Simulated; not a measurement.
Set up this calculation, as the native input.

- Task: single point
- Functional: PBEsol
- Potentials or basis: all-electron LAPW, scalar-relativistic
- Cutoff: 250 eV (chosen from the basis error)
- Basis error allowed: 0.001 eV/atom
- k mesh: 9 × 9 × 9
- Occupations: fermi-dirac, width 0.05 eV
- Spin: no spin polarisation

SiRu:

```
Ru Si
1.0
     2.91612    0.00000    0.00000
     0.00000    2.91612    0.00000
     0.00000    0.00000    2.91612
Ru Si
1 1
Cartesian
  0.0000 0.0000 0.0000
  1.4581 1.4581 1.4581
```

The cell comes from a database or a generator and needn't be the stable form of this composition.

The input as run:

input.yaml

```yaml
crystal:
  lattice:
    - [2.91612407, 0.0, 0.0]
    - [0.0, 2.91612407, 0.0]
    - [0.0, 0.0, 2.91612407]
  atoms:
    - { symbol: Ru, position: [0.0, 0.0, 0.0] }
    - { symbol: Si, position: [0.5, 0.5, 0.5] }
kpoints:
  mp_grid: { grid: [9, 9, 9] }
scf:
  occupations: { method: fermi_dirac, width: 0.05 }
hamiltonian:
  xc: pbesol
  pseudopotentials: { kind: all_electron, lapw: { basis_error: 0.001 } }
output:
  forces: true
  stress: true
  eigenvalues: true
  populations: true
```

Potentials or basis: all-electron LAPW, scalar-relativistic.

Run with:

```console
$ dft run input.yaml --threads 1 --pin off --max-ram 3072MiB --backend cpu --events-out ev --progress --plain --runs-dir out
```

Results of the run:

| Quantity | Value |
| --- | --- |
| Pressure | -1.4 GPa |
| Band gap on the k mesh | none (metal or under the smearing width) |

Wall time 3.5 s on 1 thread of Intel(R) Xeon(R) 6975P-C (Granite Rapids) (shared host), peak memory 0.33 GiB.
